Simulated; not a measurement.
## HgTe, space group P3_121: a relaxation of cell and ions, step by step

With the Python package of the program (0.2.0).

Notebook, run cell by cell (the value of a cell's last expression is shown):

In [1]:
```python
from dataclasses import dataclass
import warnings

import dft as az
import matplotlib.pyplot as plt
import numpy as np
import pandas as pd
from pymatgen.core import Structure


@dataclass(frozen=True)
class Options:
    width_ev: float = 0.02
    kmesh: tuple[int, ...] = (6, 6, 2)


settings = Options()
```

In [2]:
```python
def edges_and_angles(cell):
    cell = np.asarray(cell)
    a, b, c = np.linalg.norm(cell, axis=1)
    cosines = cell[1] @ cell[2] / (b * c), cell[0] @ cell[2] / (a * c), cell[0] @ cell[1] / (a * b)
    return (a, b, c, *np.degrees(np.arccos(cosines)))

warnings.simplefilter("ignore", az.DeckWarning)

hgte = (
    az.Lattice.from_parameters(4.655438, 4.655438, 10.423189, alpha=90.0, beta=90.0, gamma=120.0)
    .atom("Hg", (0.316142, 0.316142, 0.0))
    .atom("Hg", (0.0, 0.683858, 2 / 3))
    .atom("Hg", (0.683858, 0.0, 1 / 3))
    .atom("Te", (0.485571, 0.485571, 0.5))
    .atom("Te", (0.0, 0.514429, 1 / 6))
    .atom("Te", (0.514429, 0.0, 5 / 6))
)
```

In [3]:
```python
hgte.resolved().tree()["lattice"]
```
Out [3]:
```text
((4.655438, 0.0, 0.0), (-2.327718999999999, 4.03172757374342, 0.0),
 (6.382362522878951e-16, 1.1054576161949821e-15, 10.423189000000002))
```

In [4]:
```python
# every cell quantity that the symmetry leaves free
model = (
    hgte.calculation()
    .occupations(az.OccupationsMethod.FERMI_DIRAC, width=settings.width_ev)  # fractional filling near the Fermi level
    .functional(az.Functional.PBESOL)
    .pseudopotentials("paw")
    .kpoints(*settings.kmesh)  # sampling of the Brillouin zone
    .relax(max_steps=100, cell=True)  # relax until the tolerances are met
    .bader_charges()  # charges by zero-flux basins
)
steps = []
```

In [5]:
```python
def follow(event):
    if event["event"] != "relax_step":
        return
    row = event["data"]
    steps.append(row)
    print(f"step {row['step']:3d}  E = {row['lagrangian_ev']:.5f} eV  largest force component = {row['allowed_force_max_ev_ang']:.4f} eV/A  P = {row['pressure_gpa']:.3f} GPa")
```

In [6]:
```python
result = model.session().plan(threads=1).execute(on_event=follow)
rep = result.report

{key: value for key, value in rep.items() if isinstance(value, (int, float)) and "ev" in key}
```
```text
step   1  E = -61709.08599 eV  largest force component = 0.0194 eV/A  P = -1.685 GPa
step   2  E = -61709.14755 eV  largest force component = 0.1483 eV/A  P = 1.532 GPa
step   3  E = -61709.17842 eV  largest force component = 0.0794 eV/A  P = -0.047 GPa
step   4  E = -61709.18983 eV  largest force component = 0.0512 eV/A  P = 0.150 GPa
step   5  E = -61709.19494 eV  largest force component = 0.0177 eV/A  P = 0.078 GPa
step   6  E = -61709.19514 eV  largest force component = 0.0131 eV/A  P = 0.008 GPa
step   7  E = -61709.19528 eV  largest force component = 0.0004 eV/A  P = -0.001 GPa
step   8  E = -61709.19199 eV  largest force component = 0.0004 eV/A  P = -0.002 GPa
```
Out [6]:
```text
{'n_hpsi_unsolved_levels': 190,
 'gap_by_band_count_ev': 0.39434750349999526,
 'fermi_energy_ev': 10.539026730040822,
 'harris_foulkes_ev': -61709.19198696375,
 'scf_correction_max_component_ev_ang': 8.573251349958104e-06,
 'free_energy_ev': -61709.19198696375,
 'internal_energy_ev': -61709.191986279664,
 'lagrangian_ev': -61709.19198696375,
 'energy_sigma0_ev': -61709.19198662171,
 'lagrangian_sigma0_ev': -61709.19198662171,
 'lagrangian_above_aufbau_ev': -6.192601853134401e-08,
 'entropy_ts_ev': 6.840826814803276e-07}
```

In [7]:
```python
first, last = steps[0], steps[-1]
symbols = [site.symbol for site in result.lattice.sites]
print(f"energy gained {first['lagrangian_ev'] - last['lagrangian_ev']:.4f} eV in {len(steps) - 1} steps")
for label, vectors in (("before", first["cell_ang"]), ("after", result.lattice.cell_ang)):
    print(label, "a b c (A) {:.4f} {:.4f} {:.4f}  angles {:.2f} {:.2f} {:.2f}".format(*edges_and_angles(vectors)), f" V = {abs(np.linalg.det(vectors)):.3f} A^3")
print("final stress xx yy zz (GPa, compression positive):", np.round(np.diag(rep["stress_gpa"]), 3) + 0.0)
```
```text
energy gained 0.1060 eV in 7 steps
before a b c (A) 4.6554 4.6554 10.4232  angles 90.00 90.00 120.00  V = 195.638 A^3
after a b c (A) 4.5097 4.5097 10.1757  angles 90.00 90.00 120.00  V = 179.220 A^3
final stress xx yy zz (GPa, compression positive): [-0.003 -0.003 -0.001]
```

In [8]:
```python
change = np.array(last["positions_ang"]) @ np.linalg.inv(last["cell_ang"]) - np.array(first["positions_ang"]) @ np.linalg.inv(first["cell_ang"])
moved = np.linalg.norm(change @ np.array(last["cell_ang"]), axis=1)
print("displacement within the cell, strain taken out (A):", " ".join(f"{s}:{d:.3f}" for s, d in zip(symbols, moved)))
```
```text
displacement within the cell, strain taken out (A): Hg:0.156 Hg:0.156 Hg:0.156 Te:0.121 Te:0.121 Te:0.121
```

In [9]:
```python
print("relaxed fractional positions")
for site in result.lattice.sites:
    print(f"  {site.symbol:2s}", " ".join(f"{v % 1:8.5f}" for v in np.round(site.position_frac, 5)))
```
```text
relaxed fractional positions
  Hg  0.35077  0.35077  0.00000
  Hg  0.00000  0.64923  0.66667
  Hg  0.64923  0.00000  0.33333
  Te  0.45869  0.45869  0.50000
  Te  0.00000  0.54131  0.16667
  Te  0.54131  0.00000  0.83333
```

In [10]:
```python
fig, (top, bottom) = plt.subplots(2, 1, sharex=True, figsize=(4.5, 4))
top.plot([s["lagrangian_ev"] - last["lagrangian_ev"] for s in steps], "o-")
top.set_ylabel("E - E(final) (eV)")
bottom.semilogy([max(s["allowed_force_max_ev_ang"], 1e-6) for s in steps], "s-")
bottom.set(xlabel="step", ylabel="largest force (eV/A)")
fig.tight_layout()
fig.savefig("relax.png", dpi=100)
```

In [11]:
```python
print("%-22s %14.5f eV" % ("F = E - TS", rep["free_energy_ev"]))
print("%-22s %14.5f eV" % ("E", rep["internal_energy_ev"]))
print("%-22s %14.5f eV" % ("Harris-Foulkes", rep["harris_foulkes_ev"]))
print("%-22s %14.5f eV" % ("Fermi level", rep["fermi_energy_ev"]))
```
```text
F = E - TS               -61709.19199 eV
E                        -61709.19199 eV
Harris-Foulkes           -61709.19199 eV
Fermi level                  10.53903 eV
```

In [12]:
```python
basins = result.bader_charges()
frame = pd.DataFrame([(a.symbol, a.partial_charge_e, a.basin.volume_ang3) for a in basins.atoms], columns=["atom", "charge (e)", "volume (A^3)"])
print(frame.round(3).to_string())
print("sum of charges", round(frame["charge (e)"].sum(), 4), " sum of volumes", round(frame["volume (A^3)"].sum(), 3))
```
```text
  atom  charge (e)  volume (A^3)
0   Hg       0.072        26.982
1   Hg       0.071        26.983
2   Hg       0.071        26.983
3   Te      -0.071        32.757
4   Te      -0.072        32.757
5   Te      -0.072        32.757
sum of charges 0.0  sum of volumes 179.22
```

In [13]:
```python
final = Structure(result.lattice.cell_ang, [s.symbol for s in result.lattice.sites], [s.position_frac for s in result.lattice.sites])
print(final)
```
```text
Full Formula (Hg3 Te3)
Reduced Formula: HgTe
abc   :   4.509693   4.509693  10.175663
angles:  90.000000  90.000000 120.000000
pbc   :       True       True       True
Sites (6)
  #  SP            a          b          c
---  ----  ---------  ---------  ---------
  0  Hg     0.350767   0.350767  -0
  1  Hg    -0          0.649233   0.666667
  2  Hg     0.649233   0          0.333333
  3  Te     0.45869    0.45869    0.5
  4  Te     0          0.54131    0.166667
  5  Te     0.54131   -0          0.833333
```

Reading the output:
- Absolute energies stand on the zero of these potentials, so only differences at equal settings mean something. A total without «per atom» is that of the whole cell that was run.
- Spin-orbit coupling, left out here, can change this gap by several tenths of an eV, and inverted bands can meet off the mesh.
- Only differences from the Fermi energy are physical; the zero of the scale is a convention.
- Energies along a relaxation are free energies. Rows at an unchanged volume are solved on a plane-wave basis chosen afresh for that cell, so the energy can jump there; the script counts such rows among its steps.
- Bader volumes count only the part of each basin above a small density, so their sum can fall short of the cell.
- In a crystal with a gap the Fermi level's place inside it depends on smearing and mesh.
- The structure comes from a database of computed cells and needn't be a stable or known phase.
- Gaps and levels are Kohn-Sham values on a finite set of k-points, without spin-orbit coupling.
- Hardware and time: 2.2 min on 1 thread of Arm Neoverse V1, on a shared host, peak memory 0.61 GiB.

(A comment or docstring line of the script was reworded after the run, the code is as it ran.)
